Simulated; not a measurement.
The system is TiNCl.

```xyz
6
Lattice="3.2580 0.0000 0.0000 0.0000 3.9370 0.0000 0.0000 0.0000 7.8030" Properties=species:S:1:pos:R:3 pbc="T T T"
Ti    1.6290    0.0000    7.0227
Ti    0.0000    1.9685    0.7803
Cl    0.0000    0.0000    5.2280
Cl    1.6290    1.9685    2.5750
N     0.0000    0.0000    0.3901
N     1.6290    1.9685    7.4128
```

```yaml
Program: an electronic-structure code
Task: single point
Functional: PBE
Potentials_or_basis: built-in PAW
Cutoff: "420 eV (not typed: the program's choice for these potentials)"
k_mesh: 8 × 7 × 4
Occupations: fermi-dirac, width 0.05 eV
Spin: no spin polarisation
```

On this cell: pressure 2.4 GPa; largest force 0.521 eV/Å; band gap on the k mesh 0.61 eV, direct.

The same run follows on a disturbed copy (atoms moved at random, drawn with an rms of 0.05 Å):

```
CELL_PARAMETERS angstrom
3.25800 0.00000 0.00000
0.00000 3.93700 0.00000
0.00000 0.00000 7.80300
ATOMIC_POSITIONS crystal
Ti 0.51030 0.00593 0.90414
Ti 0.00779 0.49797 0.09700
Cl 0.99194 0.99582 0.67958
Cl 0.49150 0.48840 0.32902
N 0.99206 0.99791 0.04957
N 0.50284 0.49615 0.95001
```

Task: What does the disturbed cell give?

Result: The energy moves by +8.7 meV/atom; pressure 4.7 GPa; largest force 1.010 eV/Å; band gap on the k mesh 0.80 eV, direct.

Forces in eV/Å, atoms in the order of the input:
```
Ti  -0.236 -0.269  0.313
Ti  -0.077  0.011 -0.025
Cl   0.102 -0.006 -1.005
Cl   0.088  0.045  0.328
N    0.409  0.021  0.347
N   -0.287  0.197  0.043
```

Stress tensor (GPa, compression positive):
```
 4.12 -0.08  0.58
-0.08  3.26  0.39
 0.58  0.39  6.59
```

Caveats: odd divisions of the mesh miss points on the zone boundary, where band edges often lie, so the gap on the mesh can be too wide.

A k mesh can miss the band edges.

Of two timed runs behind this (PBE single point; inputs of 6 atoms), the shorter needed 2.3 s of wall time and the longer 8.7 s, on 2 threads of Intel Xeon Platinum 8581C (Emerald Rapids). Launch command: `dft run input.yaml --threads 2 --pin off --max-ram 5120MiB --backend cpu --events-out ev --progress --plain --runs-dir out`. The hosts were shared with other jobs. The program was a development build.
